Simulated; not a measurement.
**Te$_{2}$Au: do energies and stresses tell the same story?**

These are results of DFT PBE, scalar-relativistic, plane waves, PAW, not measurements.

Settings: cutoff 420 eV, Γ-centred mesh 12×12×8 on the computed 3-atom cell, Gaussian smearing of 0.10 eV; no spin polarisation.

Relaxed cell: P-3m1, a = 4.224 Å, b = 4.224 Å, c = 5.180 Å, α = 90.00°, β = 90.00°, γ = 120.00°, 3 atoms in the primitive cell. Whether it is the stable form of this composition wasn't checked.

Energies at zero smearing and pressures from the stress tensor, at volumes with shape and atoms relaxed:
```json
{"V (Å³/atom)": "23.475", "E − E(first) (meV/atom)": "0.00", "P (GPa)": "12.02"}
{"V (Å³/atom)": "24.275", "E − E(first) (meV/atom)": "-49.95", "P (GPa)": "8.12"}
{"V (Å³/atom)": "25.075", "E − E(first) (meV/atom)": "-82.07", "P (GPa)": "4.88"}
{"V (Å³/atom)": "25.876", "E − E(first) (meV/atom)": "-99.40", "P (GPa)": "2.20"}
{"V (Å³/atom)": "26.676", "E − E(first) (meV/atom)": "-104.55", "P (GPa)": "-0.01"}
{"V (Å³/atom)": "27.476", "E − E(first) (meV/atom)": "-99.67", "P (GPa)": "-1.82"}
{"V (Å³/atom)": "28.276", "E − E(first) (meV/atom)": "-86.62", "P (GPa)": "-3.30"}
{"V (Å³/atom)": "29.343", "E − E(first) (meV/atom)": "-59.27", "P (GPa)": "-4.79"}
```

**Question.** Check P = −dE/dV between neighbouring volumes, and get the bulk modulus from the pressures alone.

**Answer.** With 1 eV/Å³ = 160.2 GPa:
```
middle V (Å³/atom)  −ΔE/ΔV (GPa) mean P (GPa)
            23.875        10.001        10.072
            24.675         6.429         6.504
            25.475         3.471         3.545
            26.276         1.030         1.099
            27.076        -0.976        -0.915
            27.876        -2.612        -2.559
            28.810        -4.108        -4.041
```

The two differ by 0.07 GPa at most. The mean of two end pressures misses the average over a step by about ΔV² P″/12, up to 0.06 GPa here; with that taken off 0.03 GPa remains. The stress is the derivative of the free energy, not of the energy at zero smearing, and with free energies 0.00 GPa remains. Around V = 26.676 Å³/atom, the two neighbours give B = −V ΔP/ΔV = 26.676 × 4.03 / 1.601 = 67.1 GPa, against B0 = 66.4 GPa from the Birch–Murnaghan fit of the energies.

Spin–orbit coupling is left out, which can shift energies with elements as heavy as these.

Wall-clock times with 3 atoms in the input, where recorded: PBE fixed-volume relaxation (7 runs), 60 to 79 s each; PBE cell relaxation, 72 s; PBE single point, 76 s. They ran on one thread of Arm Neoverse V1. Launch command: `dft run input.yaml --threads 1 --pin off --max-ram 2560MiB --backend cpu --events-out ev --progress --plain --runs-dir out`. This isn't a like-for-like benchmark. The hosts were shared with other jobs. The program was a development build.
